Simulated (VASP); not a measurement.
Crystal: LiTiS2.

```
CELL_PARAMETERS angstrom
3.43830 0.00000 0.00000
-1.71915 2.97766 0.00000
0.00000 0.00000 6.17491
ATOMIC_POSITIONS crystal
Ti 0.00000 0.00000 0.00000
S 0.33333 0.66667 0.23707
S 0.66667 0.33333 0.76293
Li 0.00000 0.00000 0.50000
```

The cell comes from a database or a generator and needn't be the stable form of this composition.

```yaml
Program: VASP 6.6.1
Task: single point
Functional: PBE
Potentials_or_basis: VASP PAW PBE potentials, release 64 (Ti_sv, S, Li_sv)
Cutoff: 520 eV
k_mesh: 9 × 9 × 5
Occupations: fermi-dirac, width 0.05 eV
Spin: no spin polarisation
```

On this cell: largest force 0.079 eV/Å; band gap on the k mesh none (metal or under the smearing width).

The same run follows on a disturbed copy (atoms moved at random, drawn with an rms of 0.05 Å):

```xyz
4
Lattice="3.4383 0.0000 0.0000 -1.7192 2.9777 0.0000 0.0000 0.0000 6.1749" Properties=species:S:1:pos:R:3 pbc="T T T"
Ti   -0.0176    0.0392    0.0005
S    -0.0515    2.0091    1.4814
S     1.6569    1.0472    4.7292
Li   -0.0666   -0.0251    3.0762
```

Task: What changes?

Result: The energy (extrapolated to zero smearing) moves by +3.2 meV/atom; largest force 0.368 eV/Å; band gap on the k mesh none (metal or under the smearing width).

Forces in eV/Å, atoms in the order of the input:
```
Ti  -0.286  0.009  0.231
S    0.092  0.051 -0.048
S    0.183 -0.143 -0.224
Li   0.011  0.082  0.040
```

Time and hardware: of two timed runs behind this (PBE single point; inputs of 4 atoms), the shorter took 72 s of wall time and the longer 4.9 min, on one MPI rank of Intel Xeon Platinum 8488C (Sapphire Rapids). Launch command: `mpirun -np 1 vasp_std > vasp.out`. The hosts were shared with other jobs, which can slow a run.
